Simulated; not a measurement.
# In₂Si₂O₇: a run for the field gradients

```yaml
crystal:
  lattice:
    - [3.313, -4.302, 0.0]
    - [3.313, 4.302, 0.0]
    - [-1.05404, 0.0, 4.58747]
  atoms:
    - { symbol: In, position: [0.69229, 0.30771, 0.0] }
    - { symbol: In, position: [0.30771, 0.69229, 0.0] }
    - { symbol: Si, position: [0.2203, 0.2203, 0.4101] }
    - { symbol: Si, position: [0.7797, 0.7797, 0.5899] }
    - { symbol: O, position: [0.0, 0.0, 0.5] }
    - { symbol: O, position: [0.3902, 0.3902, 0.7177] }
    - { symbol: O, position: [0.6098, 0.6098, 0.2823] }
    - { symbol: O, position: [0.0784, 0.3912, 0.2183] }
    - { symbol: O, position: [0.6088, 0.9216, 0.7817] }
    - { symbol: O, position: [0.9216, 0.6088, 0.7817] }
    - { symbol: O, position: [0.3912, 0.0784, 0.2183] }
kpoints:
  mp_grid: { grid: [5, 5, 5] }
scf:
  occupations: { method: fermi_dirac, width: 0.02 }
  n_extra_bands: 32
hamiltonian:
  xc: pbe
  pseudopotentials: { kind: nc }
output:
  forces: true
  stress: true
  populations: true
  efg:
    quadrupole_moments_barn: { In: 0.772, O: -0.02558 }
    contact_densities: true
```

```sh
dft run input.yaml --threads 1 --pin off --max-ram 2560MiB --backend cpu --events-out ev --progress --plain --runs-dir out
```

**Question.** What happens when this input is run?

**Answer.** The input was rejected before any iteration. The program says:

```
Error: output.efg without hamiltonian.pseudopotentials.kind: paw|paw_fr|all_electron or hamiltonian.pseudopotentials.kind: all_electron — the all-electron EFG reconstruction needs the PAW one-centre densities; drop the efg request, or set kind: paw (paw_fr under spin-orbit coupling) (under a functional that reads the kinetic-energy density, kind: paw is refused in some combinations and carries risks of its own in the rest: see hamiltonian.xc for the refusals and hamiltonian.pseudopotentials.kind for the risks, both in the input reference; kind: paw is refused beside gw.static_remainder)
```

Against a sound input the change was `scf.n_extra_bands`: not typed → 32; `hamiltonian.pseudopotentials`: {kind: paw} → {kind: nc}. The message points to `hamiltonian.pseudopotentials`.

With the sound settings the run converges and gives V_zz (10²¹ V/m²) In 9.18 (η 0.26), Si 1.87 (η 0.54), O5 9.39 (η 0.14), O6 -7.88 (η 0.46), O8 -7.42 (η 0.57); a site carries the number of its first atom in the input. At this cell the PBE pressure is 8 GPa, so with PBE the cell would grow if it were relaxed. Without spin–orbit coupling (the program notes it for In) the gradients can shift by some per cent, and by up to a factor of two, as the program warns.
